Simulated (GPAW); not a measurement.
# ZnSe (Stilleite) (F-43m) in GPAW: a series of runs, part 2 of 2

GPAW 26.7.0.

**4. Single point, PBE**

Input file run.py:

```python
from ase.dft.bandgap import bandgap
from ase.io import read, write
from ase.units import GPa
from gpaw import GPAW, PW

atoms = read('POSCAR')

calc = GPAW(mode=PW(600),
            xc='PBE',
            kpts={'size': (8, 8, 8), 'gamma': True},
            occupations={'name': 'methfessel-paxton', 'order': 0, 'width': 0.028999999999999998},
            nbands=18,
            convergence={'density': 1e-05, 'energy': 1e-05},
            maxiter=150,
            txt='gpaw.txt')
atoms.calc = calc
energy = atoms.get_potential_energy()
forces = atoms.get_forces()
stress = atoms.get_stress()
calc.write('gs.gpw')
write('result.traj', atoms)
print(f'Energy: {energy:.6f} eV')
print('Forces (eV/A):')
print(forces.round(4))
print('Stress (GPa):', (stress / GPa).round(3))
print('Fermi level:', round(calc.get_fermi_level(), 4), 'eV')
print(f'Gap: {bandgap(calc)[0]:.4f} eV, direct: {bandgap(calc, direct=True)[0]:.4f} eV')
```

Input file POSCAR:

```
ZnSe
1.0
    0.0000000000      2.8338000000      2.8338000000
    2.8338000000      0.0000000000      2.8338000000
    2.8338000000      2.8338000000      0.0000000000
Se Zn
1 1
Direct
    0.7500000000      0.7500000000      0.7500000000
    0.0000000000      0.0000000000      0.0000000000
```

Potentials or basis: GPAW PAW data sets (gpaw-data 1.2.1), pw.

Run with:

```sh
$ OMP_NUM_THREADS=1 python run.py
```

gpaw.txt:

```text
__  _  _
 | _ |_)|_||  |
 |__||  | ||/\| - 26.7.0

Input parameters:
  mode=PW(ecut=600.0),
  convergence={'density': 1e-05, 'energy': 1e-05},
  kpts=MonkhorstPack(size=(8, 8, 8), gamma=True),
  maxiter=150,
  nbands=18,
  occupations=Occupations(name='methfessel-paxton', order=0, width=0.028999999999999998),
  xc=XC(name='PBE')

Diagonalizing LCAO Hamiltonian
Converting LCAO to pw mode

                    Se

       Zn

Atoms  # Å, Bohr magnetons
|   | symbol |        x |        y |        z |    initial magnetic moments |
|---|--------|----------|----------|----------|-----------------------------|
| 0 |     Se | 4.250700 | 4.250700 | 4.250700 | ( 0.0000,  0.0000,  0.0000) |
| 1 |     Zn | 0.000000 | 0.000000 | 0.000000 | ( 0.0000,  0.0000,  0.0000) |

Unit cell  # Å
| periodic |        x |        y |        z |  lengths |    angles |
|----------|----------|----------|----------|----------|-----------|
|      yes | 0.000000 | 2.833800 | 2.833800 | 4.007598 | 60.000000 |
|      yes | 2.833800 | 0.000000 | 2.833800 | 4.007598 | 60.000000 |
|      yes | 2.833800 | 2.833800 | 0.000000 | 4.007598 | 60.000000 |

Number of symmetries: 24
Symmetry operations  # r_c * U_cc + t_c -> r_c
|    | kind |            matrix            |
|----|------|------------------------------|
|  0 |  E   |  1, 0, 0,  0, 1, 0,  0, 0, 1 |
|  1 |  σ   |  1, 0, 0,  0, 0, 1,  0, 1, 0 |
|  2 |  σ   |  1, 0,-1,  0, 1,-1,  0, 0,-1 |
|  3 |  C3  |  1, 0,-1,  0, 0,-1,  0, 1,-1 |
|  4 |  C3  |  1,-1, 0,  0,-1, 1,  0,-1, 0 |
|  5 |  σ   |  1,-1, 0,  0,-1, 0,  0,-1, 1 |
|  6 |  σ   |  0, 1, 0,  1, 0, 0,  0, 0, 1 |
|  7 |  C3  |  0, 1, 0,  0, 0, 1,  1, 0, 0 |
|  8 |  C2  |  0, 1,-1,  1, 0,-1,  0, 0,-1 |
|  9 |  S4  |  0, 1,-1,  0, 0,-1,  1, 0,-1 |
| 10 |  C3  |  0, 0, 1,  1, 0, 0,  0, 1, 0 |
| 11 |  σ   |  0, 0, 1,  0, 1, 0,  1, 0, 0 |
| 12 |  S4  |  0, 0,-1,  1, 0,-1,  0, 1,-1 |
| 13 |  C3  |  0, 0,-1,  0, 1,-1,  1, 0,-1 |
| 14 |  S4  |  0,-1, 1,  1,-1, 0,  0,-1, 0 |
| 15 |  C2  |  0,-1, 1,  0,-1, 0,  1,-1, 0 |
| 16 |  C3  |  0,-1, 0,  1,-1, 0,  0,-1, 1 |
| 17 |  S4  |  0,-1, 0,  0,-1, 1,  1,-1, 0 |
| 18 |  S4  | -1, 1, 0, -1, 0, 1, -1, 0, 0 |
| 19 |  C3  | -1, 1, 0, -1, 0, 0, -1, 0, 1 |
| 20 |  C3  | -1, 0, 1, -1, 1, 0, -1, 0, 0 |
| 21 |  S4  | -1, 0, 1, -1, 0, 0, -1, 1, 0 |
| 22 |  σ   | -1, 0, 0, -1, 1, 0, -1, 0, 1 |
| 23 |  C2  | -1, 0, 0, -1, 0, 1, -1, 1, 0 |

BZ-sampling:
  Number of BZ points: 512
  Number of IBZ points: 29

  Monkhorst-Pack size: [8, 8, 8]
  Monkhorst-Pack shift: [0.0625, 0.0625, 0.0625]

K-points  # in reciprocal-cell coordinates
|     |                                coordinates |     weight |
[... 77 lines left out ...]
    |------|--------|-------------|----------|
    |   4s |  2.000 |      -5.977 |    1.286 |
    |   4p |  0.000 |      -1.117 |    1.270 |
    |   3d | 10.000 |     -10.142 |    1.180 |
    |    s |        |      21.234 |    1.286 |
    |    p |        |      26.095 |    1.270 |
    |    d |        |      17.070 |    1.180 |

    Using partial waves for Zn as LCAO basis

Reference energy: -114964.858784  # eV

eigensolver:
  PPCG
  Converge bands: occupied
  niter=2

density mixing:
  MSR1-Mixer
  Pratt-step length: 0.05
  Maximum mixing coefficient: 0.75
  Old densities: 10
  SVD Regularization: 0.005
  Good broyden scale: 1.0
  Trust region scale: 1.0
  Backstep threshold: 4.0
  History deletion threshold: 6.0
  Fourier metric: weight=20.0, sigma=0.015

occupation numbers:
  Methfessel-Paxton:
    width: 0.0290  # eV
    order: 0

poisson solver:
  ecut: 4800.0  # eV

xc functional:
  name: PBE with 2 nearest neighbor stencil

convergence criteria:
- Maximum integral of absolute [dens]ity change: 1e-05 electrons / valence electron
- Maximum [total energy] change in last 3 cyles: 1e-05 eV / valence electron
- Maximum integral of absolute [eigenst]ate change: 4e-08 eV^2 / valence electron
maximum number of iterations: 150

SCF iterations
|iter     | |      energy | eigst |  dens |
|---------|-|-------------|-------|-------|
|iter:   1| |   -6.339548 | -0.25 |       |
|iter:   2| |   -6.282171 | -2.22 | -1.24 |
|iter:   3| |   -6.100369 | -1.65 | -1.28 |
|iter:   4| |   -6.100329 | -2.63 | -1.83 |
|iter:   5| |   -6.101408 | -3.71 | -2.31 |
|iter:   6| |   -6.101380 | -4.25 | -2.93 |
|iter:   7| |   -6.101403c| -5.24 | -3.51 |
|iter:   8| |   -6.101407c| -6.03 | -3.93 |
|iter:   9| |   -6.101407c| -8.14c| -5.04c|

Converged in 9 steps
Energy contributions relative to reference atoms: (reference = -114964.858784)

Energy contributions:
  Kinetic:          13.004586
  Coulomb:         -11.065266
  Zero:             -0.038423
  External:          0.000000
  Xc:               -8.002304
  Entropy:          -0.000000
  Spinorbit:         0.000000
  ----------------------------
  Free energy:      -6.101407
  Extrapolated:     -6.101407

dipole moment: (-7.090447, -7.090447, -7.090447)  # |e|*Ang

Fermi level: 4.353
Eigenvalues  # (at kpt = [0.000, 0.000, 0.000])
| band index |      eig [eV] | occ [0-2] |
|------------|---------------|-----------|
|          0 |        -9.375 |     2.000 |
|          1 |        -2.645 |     2.000 |
|          2 |        -2.645 |     2.000 |
|          3 |        -2.645 |     2.000 |
|          4 |        -2.279 |     2.000 |
|          5 |        -2.279 |     2.000 |
[... 10 lines left out ...]
|         16 |        16.945 |     0.000 |
|         17 |        16.945 |     0.000 |

Gap: 1.298 eV
Transition (v -> c):
  (s=0, k=0, n=8, [0.00, 0.00, 0.00]) -> (s=0, k=0, n=9, [0.00, 0.00, 0.00])
No difference between direct/indirect transitions

Forces  # eV/Ang
|       x |       y |        z |
|---------|---------|----------|
| 0.00000 | 0.00000 |  0.00000 |  # Se   0
| 0.00000 | 0.00000 | -0.00000 |  # Zn   1

Stress tensor  # eV/Ang^3
|         x |         y |         z |
|-----------|-----------|-----------|
| -0.013034 | -0.000000 |  0.000000 |
| -0.000000 | -0.013034 | -0.000000 |
|  0.000000 | -0.000000 | -0.013034 |

# Writing to gs.gpw (mode='')
```

Hardware: 1 thread of Arm Neoverse V2, shared host.

Results:

| Item | Value |
| --- | --- |
| Free energy | -6.1014 eV |
| Pressure | 2.1 GPa |
| Band gap on the k mesh | 1.30 eV, direct |

**5. Summary**

```csv
task,level,potentials or basis,cell,smearing,eigensolver,optimizer,fmax,max steps,convergence,gap on the mesh (eV),pressure (GPa)
relaxation of cell and atoms,BLYP+D3(BJ),"PAW data sets generated in the run's folder for this functional, pw",relaxed,fermi-dirac 0.05 eV,davidson,LBFGS,0.05 eV/Å,100,density=1e-05 forces=0.0001,1.30,0.0
relaxation of cell and atoms,BLYP+D4,"PAW data sets generated in the run's folder for this functional, pw",relaxed,fermi-dirac 0.05 eV,davidson,BFGS,0.05 eV/Å,40,density=1e-05 forces=0.0001,1.25,0.2
single point,PBE,"GPAW PAW data sets (gpaw-data 1.2.1), pw",as given,gaussian 0.029 eV,-,-,-,-,-,1.30,2.1
```

Alike in all rows: no spin polarisation; k mesh 8 × 8 × 8; cutoff (eV) 600.

Caveats: the real-space grid changes only in steps as the cell moves (some runs); the relaxation stopped at its first step, so nothing moved (some runs).

Absolute energies hang on the potentials; compare differences alone.

**6. Comparison with measurements**

Step 4. Measured gap of ZnSe: 2.695 eV (an exciton energy, a little under the gap; 300 K; “Alloy Disordering Effects on the Thermal Conductivity and Energy Gap Temperature Dependence of Cd1−xZnxSe Ternary Crystals Grown by the Bridgman Method”, 2023, pmc:10253836). This calculation gives 1.30 eV (-1.40 eV). So large a miss can be the level of theory's own, or it may mean another phase, state or a wrong row. Spin-orbit coupling on Se is left out. The value is that of PBE, without temperature or zero-point motion. Semilocal functionals fall short of measured gaps as a rule.
